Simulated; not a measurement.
Here is a calculation.

input.yaml

```yaml
crystal:
  lattice:
    - [0.0, 2.9785, 2.9785]
    - [2.9785, 0.0, 2.9785]
    - [2.9785, 2.9785, 0.0]
  atoms:
    - { symbol: Eu, position: [0.0, 0.0, 0.0], spin: 7.0 }
    - { symbol: S, position: [0.5, 0.5, 0.5] }
hamiltonian:
  xc: revpbe
  pseudopotentials: { kind: paw }
magnetization:
  spin_polarized: true
kpoints:
  mp_grid: { grid: [8, 8, 8] }
  band_path:
    path:
      - [[0.0, 0.0, 0.0], [0.5, 0.0, 0.5], [0.5, 0.25, 0.75], [0.375, 0.375, 0.75], [0.0, 0.0, 0.0], [0.5, 0.5, 0.5], [0.625, 0.25, 0.625], [0.5, 0.25, 0.75], [0.5, 0.5, 0.5], [0.375, 0.375, 0.75]]
      - [[0.625, 0.25, 0.625], [0.5, 0.0, 0.5]]
    npoints: 14
scf:
  occupations: { method: fermi_dirac, width: 0.05 }
  n_extra_bands: 6
output:
  forces: true
  stress: true
  eigenvalues: true
  fatbands: false
```

Potentials or basis: built-in PAW.

Command:

```sh
$ dft run input.yaml --threads 2 --pin off --max-ram 5632MiB --backend cpu --events-out ev --progress --plain --runs-dir out
```

**Question.** What does it give for the absolute moment?

**Answer.** 7.13 μB per cell.

**Question.** Estimate the pressure.

**Answer.** -0.8 GPa.

**Question.** Predict the site moments.

**Answer.** Eu +6.77; S -0.07 μB.

Levels at the corners of the path, in eV from the Fermi level:
Spin up:
| point | band 12 | band 13 | band 14 | band 15 | band 16 | band 17 | band 18 |
| --- | --- | --- | --- | --- | --- | --- | --- |
| Γ | -0.29 | 0.02 | 0.02 | 0.02 | 0.87 | 1.11 | 1.11 |
| X | -0.35 | -0.35 | -0.31 | -0.13 | -0.13 | 3.09 | 3.30 |
| W | -0.36 | -0.33 | -0.31 | -0.28 | 1.93 | 1.93 | 3.61 |
| K | -0.35 | -0.34 | -0.31 | -0.25 | 0.81 | 3.66 | 4.06 |
| Γ | -0.29 | 0.02 | 0.02 | 0.02 | 0.87 | 1.11 | 1.11 |
| L | -0.34 | -0.34 | -0.30 | -0.29 | 2.94 | 3.24 | 3.68 |
| U | -0.35 | -0.34 | -0.31 | -0.25 | 0.81 | 3.66 | 4.06 |
| W | -0.36 | -0.33 | -0.31 | -0.28 | 1.93 | 1.93 | 3.61 |
| L | -0.34 | -0.34 | -0.30 | -0.29 | 2.94 | 3.24 | 3.68 |
| K | -0.35 | -0.34 | -0.31 | -0.25 | 0.81 | 3.66 | 4.06 |
| U | -0.35 | -0.34 | -0.31 | -0.25 | 0.81 | 3.66 | 4.06 |
| X | -0.35 | -0.35 | -0.31 | -0.13 | -0.13 | 3.09 | 3.30 |
Spin down:
| point | band 5 | band 6 | band 7 | band 8 | band 9 | band 10 | band 11 | band 12 |
| --- | --- | --- | --- | --- | --- | --- | --- | --- |
| Γ | -13.49 | -2.66 | -2.66 | -2.66 | 1.57 | 1.91 | 1.91 | 1.91 |
| X | -13.16 | -3.76 | -3.00 | -3.00 | -0.06 | 3.97 | 4.02 | 4.18 |
| W | -12.92 | -3.98 | -3.56 | -3.56 | 2.29 | 2.29 | 4.15 | 4.24 |
| K | -12.94 | -3.96 | -3.69 | -3.40 | 1.21 | 3.75 | 4.10 | 4.16 |
| Γ | -13.49 | -2.66 | -2.66 | -2.66 | 1.57 | 1.91 | 1.91 | 1.91 |
| L | -12.54 | -5.12 | -3.77 | -3.77 | 2.91 | 4.02 | 4.02 | 4.12 |
| U | -12.94 | -3.96 | -3.69 | -3.40 | 1.21 | 3.75 | 4.10 | 4.16 |
| W | -12.92 | -3.98 | -3.56 | -3.56 | 2.29 | 2.29 | 4.15 | 4.24 |
| L | -12.54 | -5.12 | -3.77 | -3.77 | 2.91 | 4.02 | 4.02 | 4.12 |
| K | -12.94 | -3.96 | -3.69 | -3.40 | 1.21 | 3.75 | 4.10 | 4.16 |
| U | -12.94 | -3.96 | -3.69 | -3.40 | 1.21 | 3.75 | 4.10 | 4.16 |
| X | -13.16 | -3.76 | -3.00 | -3.00 | -0.06 | 3.97 | 4.02 | 4.18 |

Caveat: spin-orbit coupling is left out, which moves the levels of the heavy elements; a cell with one magnetic atom can't hold antiferromagnetic order, which such compounds often take; without U or exact exchange the f levels are misplaced, which can close gaps and shift moments and volumes; the PAW data sets come from PBE, with cores solved anew for the run's functional, which leaves a small shift of forces and pressure. The state reached can hang on the start; a lower one may exist.

**Measured values to compare with.**

“Crystal-field mediated electronic transitions of EuS up to 35 GPa”, 2022, pmc:8786971 reports, for a powder of EuS at 300 K: band gap 1.72 eV (optical).

Measured gap of EuS: 1.72 eV (optical; 300 K; powder; “Crystal-field mediated electronic transitions of EuS up to 35 GPa”, 2022, pmc:8786971). This calculation gives 0.00 eV (-1.72 eV). So large a miss can be the level of theory's own, or it may mean another phase, state or a wrong row. Spin-orbit coupling on Eu is left out. The value is that of revPBE on a finite k mesh, which can miss the band edges, without temperature or zero-point motion. Semilocal functionals fall short of measured gaps as a rule. The run's magnetic order (collinear spin, ferromagnetic start) needn't be the measured crystal's.

The revPBE band structure behind this (2 atoms in its input) took 4.4 s of wall time on 2 threads of Intel Xeon Platinum 8488C (Sapphire Rapids), with a peak memory of 0.51 GiB. The host was shared, and the program was a development build.
